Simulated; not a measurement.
Runs of the program on MgSe. The structure is cubic, space group F-43m (No. 216). Conventional cell: a = 5.938 Å, b = 5.938 Å, c = 5.938 Å, α = 90.00°, β = 90.00°, γ = 90.00°. Se (site symmetry -43m) has 4 Mg at 2.57 Å as nearest neighbours. Mg (site symmetry -43m) is surrounded by 4 Se at 2.57 Å. The cell comes from a database or a generator and needn't be the stable form of this composition.

```csv
task,level,k mesh,cutoff (eV),smearing,level,run kind,N empty bands,ecut chi,band energy target,mesh quality,gap on the mesh (eV),pressure (GPa),V0 of scaled cells (Å³/atom),B0 (GPa)
equation of state,PBEsol,8 × 8 × 8,420,fermi-dirac 0.05 eV,-,-,-,-,-,not flagged,-,-,26.16,48
band structure,PBEsol,8 × 8 × 8,420,fixed,pbesol,scf,-,-,-,not flagged,(b),(d),-,-
band structure,LDA,8 × 8 × 8,420,fixed,lda,scf,-,-,-,not flagged,2.40,-1.6,-,-
equation of state,PBE0,4 × 4 × 4,420,fermi-dirac 0.05 eV,-,-,-,-,-,coarse,-,-,26.41,49
density of states,r2SCAN+D3(BJ),8 × 8 × 8,500,tetrahedron,-,-,-,-,-,not flagged,(c),-0.6,-,-
band structure,PBE0,6 × 6 × 6,420,fixed,pbe0,scf,-,-,-,not flagged,4.29,-,-,-
equation of state,HSE06,6 × 6 × 6,420,fermi-dirac 0.05 eV,-,-,-,-,-,not flagged,-,-,(a),49
```

Alike in all rows: potentials or basis built-in PAW; no spin polarisation; cell as given.

**Question.** Fill in the values left out.

**Answer.** (a) 26.38; (b) 2.52; (c) 3.36; (d) 0.0.

Caveats: some runs use coarse meshes; the PAW data sets come from PBE, with cores solved anew for the run's functional, which leaves a small shift of forces and pressure.

A k mesh can miss the band edges, and the runs leave out spin-orbit coupling on Se.

Not every run made on this cell is shown here.

Timing: 7 timed runs behind this (inputs of 2 atoms) took 1.1 s to 1.7 min of wall time each (median 9.7 s), on 1 to 2 threads of various AMD EPYC and Intel Xeon processors, plus one NVIDIA H100 GPU for one of the runs. For example: LDA band structure, 1.1 s on 2 threads; PBEsol equation of state, 9.7 s on 2 threads; PBE0 band structure, 18 s on one NVIDIA H100 GPU, with 2 threads; HSE06 equation of state, 1.7 min on 2 threads. Each time covers all that its run computed. The hosts were shared, and the program was a development build.
